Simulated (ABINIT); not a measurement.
Runs of ABINIT 10.8.3 (patched build) on MoN2. It takes space group C2/m (No. 12, monoclinic). Conventional cell: a = 10.729 Å, b = 3.738 Å, c = 4.185 Å, α = 90.00°, β = 112.27°, γ = 90.00°. Around Mo (site symmetry m) lie 4 N at 1.84 to 2.01 Å. N (site symmetry m) has 2 Mo at 1.84 to 2.01 Å as nearest neighbours. N (site symmetry m) has 3 Mo at 1.97 to 2.16 Å as nearest neighbours. The cell comes from a database or a generator and needn't be the stable form of this composition.

```tsv
task	level	potentials or basis	cell	gap on the mesh (eV)	pressure (GPa)	largest force (eV/Å)
band structure	PBEsol	JTH PAW PBE v2.0	as given	none	-9.0	0.45
single point	PBEsol	JTH PAW PBE v2.0	atoms moved at random, drawn with an rms of 0.05 Å	none	-10.7	1.20
single point	PBEsol	JTH PAW PBE v2.0	as given	none	-9.0	0.45
band structure	LDA	JTH PAW LDA v2.0	as given	none	(a)	0.75
```

Alike in all rows: no spin polarisation; k mesh 8 × 8 × 7; cutoff (eV) 707; smearing fermi-dirac 0.05 eV.

**Question.** Fill in the values left out.

**Answer.** (a) -14.2.

Caveats: the PAW data sets were made with another functional, which shifts forces and pressure a little (some runs).

A k mesh can miss the band edges, and the runs leave out spin-orbit coupling on Mo.

A gap of «none» marks a metal or a gap under the smearing width.

Wall time of the runs with 6 atoms in the input: LDA band structure, 4.1 min; PBEsol band structure, 4.3 min; PBEsol single point (2 runs), 4 to 7.8 min each. They ran on 4 MPI ranks of Arm Neoverse V1. Launch command: `mpirun --bind-to none -np 4 abinit run.abi > log 2>&1`. The times give a sense of scale, and aren't a controlled comparison. The hosts were shared with other jobs.
